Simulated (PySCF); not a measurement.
# MoP (P-6m2) in PySCF: settings compared

Aim: see how the results for MoP move with the level of theory and the settings. Levels: PBE, r2SCAN, PBEsol. Tasks: band structure, single point, equation of state.

All numbers are computed with PySCF 2.14.0; they aren't measurements. Logs are shortened: lines on timing, memory, paths and dates and some standing lists are left out, and cuts for length are marked.

## 1. The crystal as given

The structure is hexagonal, space group P-6m2 (No. 187). Conventional cell: a = 3.223 Å, b = 3.223 Å, c = 3.191 Å, α = 90.00°, β = 90.00°, γ = 120.00°. Mo (site symmetry -6m2) has 6 P at 2.45 Å as nearest neighbours. Around P (site symmetry -6m2) lie 6 Mo at 2.45 Å.

## 2. Band structure, PBE

The input, run.py:

```python
import json
import numpy as np
from pyscf.pbc import gto, scf, dft, df

cell = gto.Cell()
cell.basis = {'Mo': 'DZVP-MOLOPT-SR-GTH-q14', 'P': 'DZVP-MOLOPT-SR-GTH-q5'}
cell.pseudo = {'Mo': 'GTH-PBE-q14', 'P': 'GTH-PBE-q5'}
cell.fromfile('MoP.cif')
cell.ke_cutoff = 76  # hartree
cell.exp_to_discard = 0.02
cell.precision = 1e-08
cell.space_group_symmetry = True
cell.symmorphic = False
cell.max_memory = 5040  # MB
cell.verbose = 4
cell.build()

res = {}
kpts = cell.make_kpts([4, 4, 4], space_group_symmetry=True, time_reversal_symmetry=True)
cell.space_group_symmetry = False  # the mesh holds the operations; no search on the supercells of the integral code
mf = dft.KRKS(cell, kpts, xc='pbe')
mf = mf.multigrid_numint()
mf = mf.smearing(sigma=0.00183747, method='fermi')  # hartree
mf.conv_tol = 1e-07
mf.max_cycle = 60

mf.kernel()
res.update(converged=bool(mf.converged), e_tot=mf.e_tot, nelec=cell.nelectron, nao=cell.nao, mesh=list(map(int, cell.mesh)), a=cell.lattice_vectors().tolist(), coords=cell.atom_coords().tolist(),
           mo_energy=[np.real(x).tolist() for x in mf.mo_energy], mo_occ=[np.real(x).tolist() for x in mf.mo_occ])
res.update(e_free=mf.e_free, e_zero=mf.e_zero)
res.update(kpts=kpts.kpts_scaled_ibz.tolist(), weights=kpts.weights_ibz.tolist())
res['parts'] = {k: float(np.real(v)) for k, v in mf.scf_summary.items() if np.isscalar(v)}
json.dump(res, open('results.json', 'w'))
if not mf.converged:
    raise SystemExit('SCF not converged')

print('levels (eV)')
for i, kp in enumerate(res['kpts'][:40]):
    print('k %7.4f %7.4f %7.4f  ' % tuple(kp), ' '.join('%.3f' % (x * 27.211386) for x in res['mo_energy'][i][:15]))

mf = mf.to_khf()  # unfold to the whole mesh
kpts = mf.kpts
# Mulliken populations
dm, s = np.asarray(mf.make_rdm1()), np.asarray(mf.get_ovlp())
sites = cell.aoslice_by_atom()[:, 2:]
tot = np.einsum('kij,kji->i', dm, s).real / len(kpts)
res['mulliken'] = [cell.atom_charge(i) - tot[a0:a1].sum() for i, (a0, a1) in enumerate(sites)]
print('Mulliken charges', np.round(res['mulliken'], 5))

scaled = np.array([[0.0, 0.0, 0.0], [0.125, 0.0, 0.0], [0.25, 0.0, 0.0], [0.375, 0.0, 0.0], [0.5, 0.0, 0.0], [0.416667, 0.166667, 0.0], [0.333333, 0.333333, 0.0], [0.266667, 0.266667, 0.0], [0.2, 0.2, 0.0], [0.133333, 0.133333, 0.0], [0.066667, 0.066667, 0.0], [0.0, 0.0, 0.0], [0.0, 0.0, 0.125], [0.0, 0.0, 0.25], [0.0, 0.0, 0.375], [0.0, 0.0, 0.5], [0.1, 0.0, 0.5], [0.2, 0.0, 0.5], [0.3, 0.0, 0.5], [0.4, 0.0, 0.5], [0.5, 0.0, 0.5], [0.416667, 0.166667, 0.5], [0.333333, 0.333333, 0.5], [0.277778, 0.277778, 0.5], [0.222222, 0.222222, 0.5], [0.166667, 0.166667, 0.5], [0.111111, 0.111111, 0.5], [0.055556, 0.055556, 0.5], [0.0, 0.0, 0.5], [0.5, 0.0, 0.5], [0.5, 0.0, 0.4], [0.5, 0.0, 0.3], [0.5, 0.0, 0.2], [0.5, 0.0, 0.1], [0.5, 0.0, 0.0], [0.333333, 0.333333, 0.0], [0.333333, 0.333333, 0.125], [0.333333, 0.333333, 0.25], [0.333333, 0.333333, 0.375], [0.333333, 0.333333, 0.5]])  # GMKGALHA,LM,KH
e_kn = mf.get_bands(cell.get_abs_kpts(scaled))[0]
res.update(band_k=np.asarray(scaled).tolist(), bands=np.asarray(e_kn).real.tolist())
for kp, e in zip(scaled, np.asarray(e_kn).real):
    print('k %7.4f %7.4f %7.4f  ' % tuple(kp), ' '.join('%8.3f' % (x * 27.211386) for x in e[:16]))

# density on a uniform mesh
grids = dft.gen_grid.UniformGrids(cell)
grids.mesh = [19, 19, 17]
grids.build()
ni = dft.numint.KNumInt()
rho = [ni.get_rho(cell, x, grids, kpts) for x in [dm]]
np.save('rho.npy', np.reshape(rho, (-1, *grids.mesh)))
res['done'] = True
json.dump(res, open('results.json', 'w'))
```

The input, MoP.cif:

```cif
data_MoP
_cell_length_a 3.22300000
_cell_length_b 3.22300000
_cell_length_c 3.19100000
_cell_angle_alpha 90.00000000
_cell_angle_beta 90.00000000
_cell_angle_gamma 120.00000000
_space_group_name_H-M_alt 'P1'
_space_group_name_Hall 'P 1'
_space_group_IT_number 1
loop_
_space_group_symop_operation_xyz
'x,y,z'
loop_
_atom_site_label
_atom_site_type_symbol
_atom_site_symmetry_multiplicity
_atom_site_Wyckoff_symbol
_atom_site_fract_x
_atom_site_fract_y
_atom_site_fract_z
_atom_site_occupancy
Mo1 Mo 1 a 0.0000000000 0.0000000000 0.0000000000 1
P1 P 1 a 0.3333333333 0.6666666667 0.5000000000 1
```

Potentials or basis: DZVP-MOLOPT-SR/GTH-PBE (potentials made for PBE).

The run is started by

```console
$ OMP_NUM_THREADS=4 python -u run.py > log
```

Output:

```text
pyscf/pbc/gto/cell.py:1403: UserWarning: Electron number 19 and spin 0 are not consistent in cell

  warnings.warn('Electron number %d and spin %d are not consistent '
Discarded 0 diffused primitive functions, 0 contracted functions
time reversal: True
k-points in IBZ                         weights
  0:  0.000000,  0.000000,  0.000000    1/64
  1:  0.000000,  0.000000,  0.500000    1/64
  2:  0.000000,  0.000000,  0.750000    2/64
  3:  0.500000,  0.500000, -0.000000    3/64
  4:  0.500000,  0.500000,  0.500000    3/64
  5:  0.500000,  0.500000,  0.750000    6/64
  6:  0.750000,  0.250000, -0.000000    6/64
  7:  0.750000,  0.250000,  0.500000    6/64
  8:  0.750000,  0.250000,  0.750000    12/64
  9:  0.750000,  0.750000, -0.000000    6/64
 10:  0.750000,  0.750000,  0.500000    6/64
 11:  0.750000,  0.750000,  0.750000    12/64

******** <class 'pyscf.pbc.scf.smearing.SmearingKsymAdaptedKRKS'> ********
method = SmearingKsymAdaptedKRKS
initial guess = minao
damping factor = 0
level_shift factor = 0
DIIS = <class 'pyscf.scf.diis.CDIIS'>
diis_start_cycle = 1
diis_space = 8
diis_damp = 0
SCF conv_tol = 1e-07
SCF conv_tol_grad = None
SCF max_cycles = 60
direct_scf = True
direct_scf_tol = 1e-13

******** PBC SCF flags ********
N kpts (BZ) = 64
N kpts (IBZ) = 12
Exchange divergence treatment (exxdiv) = ewald
    madelung (= occupied orbital energy shift) = 0.12343143866903605
    Total energy shift due to Ewald probe charge = -1/2 * Nelec*madelung = -1.17259866736
DF object = <pyscf.pbc.df.fft.FFTDF object>
XC functionals = pbe
small_rho_cutoff = 0
Uniform grid, mesh = [25 25 25]
Set gradient conv threshold to 0.000316228
nelec by numeric integration = 19.00000015282212
init E= -74.6245838693554
    sigma = 0.00183747  Optimized mu = 0.761908749673  entropy = 0.186282216293
nelec by numeric integration = 18.999999999979345
    Total E(T) = -74.107635783142  Free energy = -74.1079780711259  E0 = -74.107806927134
cycle= 1 E= -74.107635783142  delta_E= 0.517  |g|=  5.1  |ddm|= 15.1
    sigma = 0.00183747  Optimized mu = 0.424522599372  entropy = 0.0861113016443
nelec by numeric integration = 18.999999999997634
    Total E(T) = -69.6129959476409  Free energy = -69.6131541745743  E0 = -69.6130750611076
cycle= 2 E= -69.6129959476409  delta_E= 4.49  |g|= 11.2  |ddm|= 25.2
    sigma = 0.00183747  Optimized mu = 0.639897979806  entropy = 0.186822240071
nelec by numeric integration = 18.999999999974918
    Total E(T) = -74.8645519996067  Free energy = -74.8648952798682  E0 = -74.8647236397375
cycle= 3 E= -74.8645519996067  delta_E= -5.25  |g|= 0.567  |ddm|=   18
    sigma = 0.00183747  Optimized mu = 0.636831252772  entropy = 0.113217949066
nelec by numeric integration = 18.99999999997876
    Total E(T) = -74.8728668832228  Free energy = -74.8730749178077  E0 = -74.8729709005152
cycle= 4 E= -74.8728668832228  delta_E= -0.00831  |g|= 0.306  |ddm|= 2.52
    sigma = 0.00183747  Optimized mu = 0.633850373035  entropy = 0.115635379662
nelec by numeric integration = 18.999999999977174
    Total E(T) = -74.8761270225978  Free energy = -74.8763394991389  E0 = -74.8762332608683
cycle= 5 E= -74.8761270225978  delta_E= -0.00326  |g|= 0.0141  |ddm|= 0.723
    sigma = 0.00183747  Optimized mu = 0.633457165531  entropy = 0.123139756287
nelec by numeric integration = 18.99999999997722
    Total E(T) = -74.8761208276568  Free energy = -74.8763470932648  E0 = -74.8762339604608
cycle= 6 E= -74.8761208276568  delta_E= 6.19e-06  |g|= 0.00504  |ddm|= 0.058
    sigma = 0.00183747  Optimized mu = 0.633420587293  entropy = 0.121722289521
nelec by numeric integration = 18.999999999977195
    Total E(T) = -74.8761244467551  Free energy = -74.8763481078104  E0 = -74.8762362772827
cycle= 7 E= -74.8761244467551  delta_E= -3.62e-06  |g|= 0.000685  |ddm|= 0.0223
    sigma = 0.00183747  Optimized mu = 0.633419680159  entropy = 0.121837367777
nelec by numeric integration = 18.999999999977202
    Total E(T) = -74.8761242516321  Free energy = -74.8763481241403  E0 = -74.8762361878862
cycle= 8 E= -74.8761242516321  delta_E= 1.95e-07  |g|= 8.32e-05  |ddm|= 0.00183
    sigma = 0.00183747  Optimized mu = 0.633417684211  entropy = 0.121843729144
nelec by numeric integration = 18.9999999999772
    Total E(T) = -74.8761242401937  Free energy = -74.8763481243907  E0 = -74.8762361822922
cycle= 9 E= -74.8761242401937  delta_E= 1.14e-08  |g|= 5.73e-06  |ddm|= 0.000196
    sigma = 0.00183747  Optimized mu = 0.633417242086  entropy = 0.121846085
nelec by numeric integration = 18.999999999977188
    Total E(T) = -74.8761242358588  Free energy = -74.8763481243846  E0 = -74.8762361801217
Extra cycle  E= -74.8761242358588  delta_E= 4.33e-09  |g|= 1.45e-05  |ddm|= 5.5e-05
converged SCF energy = -74.8761242358588
levels (eV)
k  0.0000  0.0000  0.0000   -45.305 -18.369 -18.067 -18.066 3.510 13.263 14.200 14.200 16.745 17.733 17.733 21.658 21.658 23.813 27.195
k  0.0000  0.0000  0.5000   -45.288 -18.656 -18.040 -18.040 5.929 9.645 14.703 14.703 15.829 15.829 18.775 20.446 20.446 26.167 27.497
k  0.0000  0.0000  0.7500   -45.296 -18.514 -18.053 -18.053 4.454 11.819 14.591 14.591 16.240 16.240 17.155 21.788 21.788 24.752 28.074
k  0.5000  0.5000 -0.0000   -45.276 -18.401 -18.323 -18.144 6.139 10.184 13.501 13.727 16.183 17.005 19.256 19.864 22.205 24.115 26.614
k  0.5000  0.5000  0.5000   -45.259 -18.584 -18.355 -18.116 6.329 11.339 12.134 13.009 16.484 18.943 19.262 21.088 22.647 24.025 24.145
k  0.5000  0.5000  0.7500   -45.267 -18.455 -18.378 -18.130 6.296 10.478 12.734 13.976 15.514 18.697 18.898 20.904 21.124 24.282 26.519
k  0.7500  0.2500 -0.0000   -45.291 -18.346 -18.236 -18.105 4.566 11.987 14.160 14.476 15.076 17.348 19.302 20.254 20.714 25.039 28.058
k  0.7500  0.2500  0.5000   -45.273 -18.620 -18.199 -18.078 6.092 10.678 13.460 13.703 15.280 17.070 19.130 20.013 22.440 26.765 26.981
k  0.7500  0.2500  0.7500   -45.282 -18.485 -18.218 -18.092 5.241 11.902 12.987 14.416 15.116 16.834 18.793 21.099 21.994 25.066 27.760
k  0.7500  0.7500 -0.0000   -45.276 -18.339 -18.323 -18.207 6.061 10.850 13.080 13.735 16.324 16.392 18.174 19.575 23.315 25.866 28.994
k  0.7500  0.7500  0.5000   -45.259 -18.584 -18.297 -18.176 6.429 11.195 11.575 14.016 15.720 19.191 19.684 20.511 23.249 23.435 24.694
k  0.7500  0.7500  0.7500   -45.267 -18.455 -18.318 -18.191 6.266 11.381 12.232 13.095 15.628 18.414 19.355 20.290 22.006 25.170 27.520
Mulliken charges [-0.24117  0.24117]
nelec by numeric integration = 18.999999999977188
k  0.0000  0.0000  0.0000    -45.305  -18.369  -18.067  -18.066    3.510   13.263   14.200   14.200   16.745   17.733   17.733   21.658   21.658   23.813   27.195   27.195
k  0.1250  0.0000  0.0000    -45.301  -18.362  -18.117  -18.078    3.793   13.032   14.041   14.441   15.623   17.616   19.069   20.618   21.151   24.789   26.671   28.118
k  0.2500  0.0000  0.0000    -45.291  -18.346  -18.236  -18.105    4.566   11.987   14.160   14.476   15.076   17.349   19.302   20.254   20.714   25.039   28.058   29.173
k  0.3750  0.0000  0.0000    -45.280  -18.353  -18.330  -18.133    5.572   10.796   13.749   13.957   15.822   17.102   19.331   19.542   21.846   24.491   27.439   29.736
k  0.5000  0.0000  0.0000    -45.276  -18.401  -18.323  -18.144    6.139   10.184   13.501   13.727   16.183   17.005   19.256   19.864   22.205   24.115   26.614   29.769
k  0.4167  0.1667  0.0000    -45.274  -18.373  -18.320  -18.196    6.327   10.442   13.104   13.594   16.406   16.525   18.577   19.385   23.263   25.383   28.111   29.405
[... 32 lines left out ...]
k  0.3333  0.3333  0.3750    -45.257  -18.537  -18.282  -18.251    6.599   10.746   11.958   13.484   16.128   18.899   20.516   21.145   21.997   22.784   24.707   29.174
k  0.3333  0.3333  0.5000    -45.255  -18.574  -18.276  -18.246    6.599   10.552   11.771   14.165   16.242   18.990   20.755   21.723   21.891   22.557   23.065   29.024
```

Wall time 3.2 min (4 threads of Arm Neoverse V1, shared host); peak memory 19 GiB.

Results:

```
Free energy            : -2037.4892 eV
Band gap on the k mesh : none (metal or under the smearing width)
Mulliken charges       : Mo -0.24; P +0.24 e
```

Levels at the corners of the path, in eV from the Fermi level:
| point | band 6 | band 7 | band 8 | band 9 | band 10 | band 11 | band 12 | band 13 |
| --- | --- | --- | --- | --- | --- | --- | --- | --- |
| Γ | -3.97 | -3.04 | -3.04 | -0.49 | 0.50 | 0.50 | 4.42 | 4.42 |
| M | -7.05 | -3.73 | -3.51 | -1.05 | -0.23 | 2.02 | 2.63 | 4.97 |
| K | -6.39 | -5.02 | -3.56 | -1.32 | 0.18 | 0.96 | 1.12 | 7.07 |
| Γ | -3.97 | -3.04 | -3.04 | -0.49 | 0.50 | 0.50 | 4.42 | 4.42 |
| A | -7.59 | -2.53 | -2.53 | -1.41 | -1.41 | 1.54 | 3.21 | 3.21 |
| L | -5.90 | -5.10 | -4.23 | -0.75 | 1.71 | 2.03 | 3.85 | 5.41 |
| H | -6.68 | -5.47 | -3.07 | -0.99 | 1.75 | 3.52 | 4.49 | 4.65 |
| A | -7.59 | -2.53 | -2.53 | -1.41 | -1.41 | 1.54 | 3.21 | 3.21 |
| L | -5.90 | -5.10 | -4.23 | -0.75 | 1.71 | 2.03 | 3.85 | 5.41 |
| M | -7.05 | -3.73 | -3.51 | -1.05 | -0.23 | 2.02 | 2.63 | 4.97 |
| K | -6.39 | -5.02 | -3.56 | -1.32 | 0.18 | 0.96 | 1.12 | 7.07 |
| H | -6.68 | -5.47 | -3.07 | -0.99 | 1.75 | 3.52 | 4.49 | 4.65 |

Caveat: the k mesh is coarse (spacing up to 0.56 Å⁻¹), so the values aren't converged; Mulliken charges move with the basis; the basis of atomic orbitals isn't converged, which shifts pressures, moduli and gaps.

## 3. Band structure, r2SCAN

Changes to run.py since step 2:

```diff
@@ -20,3 +20,3 @@
 cell.space_group_symmetry = False  # the mesh holds the operations; no search on the supercells of the integral code
-mf = dft.KRKS(cell, kpts, xc='pbe')
+mf = dft.KRKS(cell, kpts, xc='r2scan')
 mf = mf.multigrid_numint()
@@ -54,10 +54,2 @@
     print('k %7.4f %7.4f %7.4f  ' % tuple(kp), ' '.join('%8.3f' % (x * 27.211386) for x in e[:16]))
-
-# density on a uniform mesh
-grids = dft.gen_grid.UniformGrids(cell)
-grids.mesh = [19, 19, 17]
-grids.build()
-ni = dft.numint.KNumInt()
-rho = [ni.get_rho(cell, x, grids, kpts) for x in [dm]]
-np.save('rho.npy', np.reshape(rho, (-1, *grids.mesh)))
 res['done'] = True
```

MoP.cif is that of step 2.

Potentials or basis: DZVP-MOLOPT-SR/GTH-PBE (potentials made for PBE).

The run is started by

```console
$ OMP_NUM_THREADS=4 python -u run.py > log
```

Run time: 6 min. Hardware: 4 threads of Arm Neoverse V1, shared host; peak memory 19 GiB.

The run converged. Its results:

* Free energy: -2037.6990 eV
* Band gap on the k mesh: none (metal or under the smearing width)
* Mulliken charges: Mo -0.20; P +0.20 e

Levels at the corners of the path, in eV from the Fermi level:
```tsv
point	band 5	band 6	band 7	band 8	band 9	band 10	band 11	band 12	band 13	band 14
Γ	-14.52	-4.10	-3.25	-3.25	-0.62	0.50	0.50	4.63	4.63	7.03
M	-11.79	-7.42	-3.99	-3.62	-1.22	-0.25	2.13	2.78	5.21	7.31
K	-11.34	-6.73	-5.27	-3.82	-1.37	0.15	1.04	1.23	7.39	10.07
Γ	-14.52	-4.10	-3.25	-3.25	-0.62	0.50	0.50	4.63	4.63	7.03
A	-11.99	-8.03	-2.71	-2.71	-1.47	-1.47	1.66	3.35	3.35	9.54
L	-11.58	-6.24	-5.40	-4.50	-0.84	1.79	2.18	4.07	5.75	7.21
H	-11.32	-7.01	-5.79	-3.33	-1.07	1.90	3.69	4.68	4.99	5.57
A	-11.99	-8.03	-2.71	-2.71	-1.47	-1.47	1.66	3.35	3.35	9.54
L	-11.58	-6.24	-5.40	-4.50	-0.84	1.79	2.18	4.07	5.75	7.21
M	-11.79	-7.42	-3.99	-3.62	-1.22	-0.25	2.13	2.78	5.21	7.31
K	-11.34	-6.73	-5.27	-3.82	-1.37	0.15	1.04	1.23	7.39	10.07
H	-11.32	-7.01	-5.79	-3.33	-1.07	1.90	3.69	4.68	4.99	5.57
```

Caveat: the k mesh is coarse (spacing up to 0.56 Å⁻¹), so the values aren't converged; Mulliken charges move with the basis; the potentials were made for another functional, which shifts forces and pressure; meta-GGAs need a finer uniform grid than this; the basis of atomic orbitals isn't converged, which shifts pressures, moduli and gaps.

## 4. Single point, PBEsol, 13.49 Å³/atom (volume scaled by 0.94)

Changes to run.py since step 3:

```diff
@@ -20,3 +20,3 @@
 cell.space_group_symmetry = False  # the mesh holds the operations; no search on the supercells of the integral code
-mf = dft.KRKS(cell, kpts, xc='r2scan')
+mf = dft.KRKS(cell, kpts, xc='pbesol')
 mf = mf.multigrid_numint()
@@ -48,8 +48,2 @@
 print('Mulliken charges', np.round(res['mulliken'], 5))
-
-scaled = np.array([[0.0, 0.0, 0.0], [0.125, 0.0, 0.0], [0.25, 0.0, 0.0], [0.375, 0.0, 0.0], [0.5, 0.0, 0.0], [0.416667, 0.166667, 0.0], [0.333333, 0.333333, 0.0], [0.266667, 0.266667, 0.0], [0.2, 0.2, 0.0], [0.133333, 0.133333, 0.0], [0.066667, 0.066667, 0.0], [0.0, 0.0, 0.0], [0.0, 0.0, 0.125], [0.0, 0.0, 0.25], [0.0, 0.0, 0.375], [0.0, 0.0, 0.5], [0.1, 0.0, 0.5], [0.2, 0.0, 0.5], [0.3, 0.0, 0.5], [0.4, 0.0, 0.5], [0.5, 0.0, 0.5], [0.416667, 0.166667, 0.5], [0.333333, 0.333333, 0.5], [0.277778, 0.277778, 0.5], [0.222222, 0.222222, 0.5], [0.166667, 0.166667, 0.5], [0.111111, 0.111111, 0.5], [0.055556, 0.055556, 0.5], [0.0, 0.0, 0.5], [0.5, 0.0, 0.5], [0.5, 0.0, 0.4], [0.5, 0.0, 0.3], [0.5, 0.0, 0.2], [0.5, 0.0, 0.1], [0.5, 0.0, 0.0], [0.333333, 0.333333, 0.0], [0.333333, 0.333333, 0.125], [0.333333, 0.333333, 0.25], [0.333333, 0.333333, 0.375], [0.333333, 0.333333, 0.5]])  # GMKGALHA,LM,KH
-e_kn = mf.get_bands(cell.get_abs_kpts(scaled))[0]
-res.update(band_k=np.asarray(scaled).tolist(), bands=np.asarray(e_kn).real.tolist())
-for kp, e in zip(scaled, np.asarray(e_kn).real):
-    print('k %7.4f %7.4f %7.4f  ' % tuple(kp), ' '.join('%8.3f' % (x * 27.211386) for x in e[:16]))
 res['done'] = True
```

Changes to MoP.cif since step 3:

```diff
@@ -1,5 +1,5 @@
 data_MoP
-_cell_length_a 3.22300000
-_cell_length_b 3.22300000
-_cell_length_c 3.19100000
+_cell_length_a 3.15720603
+_cell_length_b 3.15720603
+_cell_length_c 3.12585927
 _cell_angle_alpha 90.00000000
```

The run is started by

```console
$ OMP_NUM_THREADS=4 python -u run.py > log
```

Run time: 42 s. Hardware: 4 threads of Arm Neoverse V1, shared host; peak memory 0.73 GiB.

It converged, with:

```
Free energy            : -2035.0151 eV
Band gap on the k mesh : none (metal or under the smearing width)
Mulliken charges       : Mo -0.35; P +0.35 e
```

Caveat: the k mesh is coarse (spacing up to 0.57 Å⁻¹), so the values aren't converged; Mulliken charges move with the basis; the potentials were made for another functional, which shifts forces and pressure; the basis of atomic orbitals isn't converged, which shifts pressures, moduli and gaps.

## 5. Single point, PBEsol, 13.78 Å³/atom (volume scaled by 0.96)

run.py is that of step 4.

Changes to MoP.cif since step 4:

```diff
@@ -1,5 +1,5 @@
 data_MoP
-_cell_length_a 3.15720603
-_cell_length_b 3.15720603
-_cell_length_c 3.12585927
+_cell_length_a 3.17944061
+_cell_length_b 3.17944061
+_cell_length_c 3.14787309
 _cell_angle_alpha 90.00000000
```

The run is started by

```console
$ OMP_NUM_THREADS=4 python -u run.py > log
```

Wall time 40 s (4 threads of Arm Neoverse V1, shared host); peak memory 0.73 GiB.

It converged, with:

| Quantity | Value |
| --- | --- |
| Free energy | -2035.0542 eV |
| Band gap on the k mesh | none (metal or under the smearing width) |
| Mulliken charges | Mo -0.33; P +0.33 e |

Caveat: the k mesh is coarse (spacing up to 0.57 Å⁻¹), so the values aren't converged; Mulliken charges move with the basis; the potentials were made for another functional, which shifts forces and pressure; the basis of atomic orbitals isn't converged, which shifts pressures, moduli and gaps.

[end of part 1 of 2]
